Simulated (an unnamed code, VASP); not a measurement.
# MgSe: VASP beside the unnamed code

```
Mg Se
1.0
     4.22007    0.00000    0.00000
    -2.11003    3.65468    0.00000
     0.00000    0.00000    6.78303
Mg Se
2 2
Direct
  0.66667 0.33333 0.49761
  0.33333 0.66667 0.99761
  0.66667 0.33333 0.87739
  0.33333 0.66667 0.37739
```

The cell comes from a database or a generator and needn't be the stable form of this composition.

Alike in both runs: functional PBEsol; k mesh 6 × 6 × 4; occupations gaussian, width 0.02 eV; no spin polarisation.

The unnamed code relaxed the structure, and its values are those at the end. VASP's run is a single point on that final structure, the one shown.

```csv
,VASP,unnamed code
version,VASP 6.6.1,unnamed code
potentials or method,"VASP PAW PBE potentials, release 64 (Mg, Se)","scalar-relativistic, plane waves, PAW"
plane-wave cutoff (eV),520,520
valence electrons in the cell,16,52
```

|  | VASP | unnamed code | unnamed code less VASP |
| --- | --- | --- | --- |
| gap on the k mesh at the Fermi level (eV) | 2.52 | 2.52 | -0.003 |
| least direct gap on the mesh (eV) | 2.52 | 2.52 | -0.003 |
| pressure (GPa) | 0.0 | 0.0 | -0.01 |

With one functional, cell and mesh, what is left measures potentials, basis and numerics. The two sets of potentials don't hold the same shells in valence.

Caveats: the PAW data sets were made with another functional, which shifts forces and pressure a little (VASP).

How long it took:

|  | VASP | unnamed code |
| --- | --- | --- |
| wall time | not given | 33 s |
| run on | 1 core | 1 thread |
| processor | Intel Xeon Platinum 8259CL (Skylake/Cascade Lake) | Arm Neoverse V1 |
| launch command | `mpirun -np 1 vasp_std > vasp.out` | `dft run input.yaml --threads 1 --pin off --max-ram 2048MiB --backend cpu --events-out ev --progress --plain --runs-dir out` |

Each run was timed once on a host shared with other jobs, which can slow it. The unnamed code's time covers its whole relaxation, of 4 steps. The unnamed code was a development build. These times show the scale of the cost.
